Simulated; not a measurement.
Wanted: the native input for a run.

```
Task                                : band structure
Functional                          : PBE
Potentials or basis                 : built-in PAW
Cutoff                              : 420 eV (not typed: the program's choice for these potentials)
k mesh                              : 10 × 10 × 5
Occupations                         : fermi-dirac, width 0.05 eV
Spin                                : no spin polarisation
Path                                : [["G", "Y", "F", "L", "I"], ["I1", "Z", "F1"], ["Y", "X1"], ["X", "G", "N"], ["M", "G"]]
Points for each segment of the path : 14
```

The system is CuO (Tenorite).

```
Cu O
1.0
     2.34185   -1.71130    0.00000
     2.34185    1.71130    0.00000
    -0.85003    0.00000    5.05787
Cu O
2 2
Direct
  0.50000 0.00000 0.50000
  0.00000 0.50000 0.00000
  0.41840 0.58160 0.75000
  0.58160 0.41840 0.25000
```

One way to write it, as run:

input.yaml

```yaml
crystal:
  lattice:
    - [2.34185, -1.7113, 0.0]
    - [2.34185, 1.7113, 0.0]
    - [-0.8500274268, 0.0, 5.0578693947]
  atoms:
    - { symbol: Cu, position: [0.5, 0.0, 0.5] }
    - { symbol: Cu, position: [0.0, 0.5, 0.0] }
    - { symbol: O, position: [0.4184, 0.5816, 0.75] }
    - { symbol: O, position: [0.5816, 0.4184, 0.25] }
hamiltonian:
  xc: pbe
  pseudopotentials: { kind: paw }
kpoints:
  mp_grid: { grid: [10, 10, 5] }
  band_path:
    path:
      - [[0.0, 0.0, 0.0], [-0.5, -0.5, 0.0], [-0.5247847702, -0.5247847702, 0.3275098836], [-0.5, -0.5, 0.5], [-0.6335075857, -0.3664924143, 0.5]]
      - [[-0.3664924143, 0.3664924143, 0.5], [0.0, 0.0, 0.5], [-0.4752152298, -0.4752152298, 0.6724901164]]
      - [[-0.5, -0.5, 0.0], [-0.612731633, -0.387268367, 0.0]]
      - [[-0.387268367, 0.387268367, 0.0], [0.0, 0.0, 0.0], [-0.5, 0.0, 0.0]]
      - [[-0.5, 0.0, 0.5], [0.0, 0.0, 0.0]]
    npoints: 14
scf:
  occupations: { method: fermi_dirac, width: 0.05 }
  n_extra_bands: 10
output:
  forces: true
  stress: true
  eigenvalues: true
  fatbands: true
```

Potentials or basis: built-in PAW.

The run is started by

```console
$ dft run input.yaml --threads 2 --pin off --max-ram 5120MiB --backend cpu --events-out ev --progress --plain --runs-dir out
```

It gave:

| Quantity | Value |
| --- | --- |
| Pressure | 5.7 GPa |
| Largest force | 0.263 eV/Å |
| Band gap on the k mesh | none (metal or under the smearing width) |

Caveat: the pressure holds a Pulay correction of +0.7 GPa for the finite cutoff; the run has no spin polarisation; semilocal functionals often make such compounds metallic where correlation or magnetic order opens a gap, which also shifts bond lengths.

Wall time 8.5 s on 2 threads of Arm Neoverse V1, on a shared host, peak memory 0.42 GiB.
